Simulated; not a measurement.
DFT+U series on GdAl (Pm-3m)

The source of the geometry is a structure from the Materials Project; atoms and cell stay fixed.

Common settings: r²SCAN, 9×9×9 k mesh, Fermi–Dirac smearing of 0.05 eV. PAW means the program on its default frozen-core files; LAPW is all-electron LAPW. Site moments are integrated in spheres about the atoms, whose radii differ between the methods.

The reference run was typed so:

```yaml
crystal:
  lattice:
    - [3.62796413, 0.0, 0.0]
    - [0.0, 3.62796413, 0.0]
    - [0.0, 0.0, 3.62796413]
  atoms:
    - { symbol: Gd, position: [0.0, 0.0, 0.0], spin: 7.0 }
    - { symbol: Al, position: [0.5, 0.5, 0.5] }
magnetization:
  spin_polarized: true
kpoints:
  mp_grid: { grid: [9, 9, 9] }
scf:
  occupations: { method: fermi_dirac, width: 0.05 }
hamiltonian:
  xc: r2scan
  pseudopotentials: { kind: paw }
output:
  forces: true
  stress: true
  eigenvalues: true
  hubbard: { sites: [{ species: Gd, l: f }] }
  populations: true
```

Command: `dft run input.yaml --threads 1 --pin off --max-ram 3072MiB --backend cpu --events-out ev --progress --plain --runs-dir out`

The input for «U = 1.5 eV on Gd f» by LAPW differs from it in these lines, output keys apart:

```diff
-  pseudopotentials: { kind: paw }
+  pseudopotentials: { kind: all_electron, lapw: { basis_error: 0.0005 } }
+  hubbard: { sites: [{ species: Gd, l: f, u_eff: 1.5 }] }
```

U is Dudarev's effective value on Löwdin-orthogonalised free-atom orbitals with fully localised double counting, unless a row says otherwise (a row with U and J takes Liechtenstein's form); the search for lower states is left at its default. Gaps are Kohn–Sham gaps on the k mesh over both spins.

```
                                               run  largest site moment PAW (μB)  largest site moment LAPW (μB)  gap PAW (eV)  gap LAPW (eV)  Gd f electrons PAW  electrons LAPW  P PAW (GPa)  P LAPW (GPa)
                                              no U                          7.12                           7.23         metal          metal                7.06            7.05          0.1           0.1
                                U = 1.5 eV on Gd f                          7.14                           7.25         metal          metal                7.03            7.03          0.2           0.3
                                  U = 3 eV on Gd f                          7.16                           7.27         metal          metal                7.02            7.02          0.4           0.4
                                U = 4.5 eV on Gd f                          7.16                           7.28         metal          metal                7.01            7.01          0.5           0.5
                                  U = 7 eV on Gd f                          7.17                           7.29         metal          metal                7.01            7.01          0.6           0.6
U = 3 eV on Gd f, standard search for lower states                          7.16                              –         metal              –                7.02               –          0.4             –
```

The PAW files were made with PBE; the program remakes their cores once for the run's functional and then keeps them frozen. Spin–orbit coupling is left out although heavy atoms are present. In at least one run the program's final test of stability wasn't made or came to no verdict. With open f shells a run can end in a state that isn't the lowest. These are results for the start and cell typed. The real compound can order otherwise, in a larger cell, or not at all, since semilocal functionals at zero temperature often overstate magnetism.

Time and hardware: 11 timed runs behind this (inputs of 2 atoms) needed 16 to 50 s of wall time each (median 18 s), on one thread of Arm Neoverse V1. The hosts were shared, and the program was a development build.
